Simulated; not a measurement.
## CSO: the effect of functional

Crystal: CSO.

```
S O C
1.0
     3.31580    1.91438    2.03692
    -3.31580    1.91438    2.03692
     0.00000   -3.82876    2.03692
S O C
1 1 1
Direct
  0.54100 0.54100 0.54100
  0.99149 0.99149 0.99149
  0.79770 0.79770 0.79770
```

The cell comes from a database or a generator and needn't be the stable form of this composition.

The cell isn't the ideal one: volume scaled by 1.02.

Alike in all runs:

- Program: an electronic-structure code
- Task: single point
- Potentials or basis: all-electron LAPW, scalar-relativistic
- Basis error allowed: 0.002 eV/atom
- k mesh: 7 × 7 × 7
- Occupations: fermi-dirac, width 0.05 eV
- Spin: no spin polarisation

| functional | cutoff | gap on the mesh (eV) | pressure (GPa) | largest force (eV/Å) |
| --- | --- | --- | --- | --- |
| LDA | 780 eV (chosen from the basis error) | ? | ? | ? |
| PBEsol | 777 eV (chosen from the basis error) | 4.86 | -1.9 | 1.62 |
| r2SCAN | 777 eV (chosen from the basis error) | 5.32 | -3.0 | 2.35 |

Task: What does the run with functional LDA give?

Result: gap on the mesh 4.74 eV; pressure -3.4 GPa; largest force 2.09 eV/Å.

Caveats: an odd mesh through Γ misses points on the zone boundary, where band edges often lie; forces of over 1 eV/Å show positions far from the minimum, so gaps and moduli don't describe the material at rest.

Wall-clock times with 3 atoms in the input: PBEsol single point, 62 s; LDA single point, 78 s; r2SCAN single point, 87 s. They ran on 2 threads of AMD EPYC 7R43 (Zen 3). Launch command: `dft run input.yaml --threads 2 --pin off --max-ram 6144MiB --backend cpu --events-out ev --progress --plain --runs-dir out`. The times give a sense of scale, and aren't a controlled comparison. The hosts were shared, and the program was a development build.
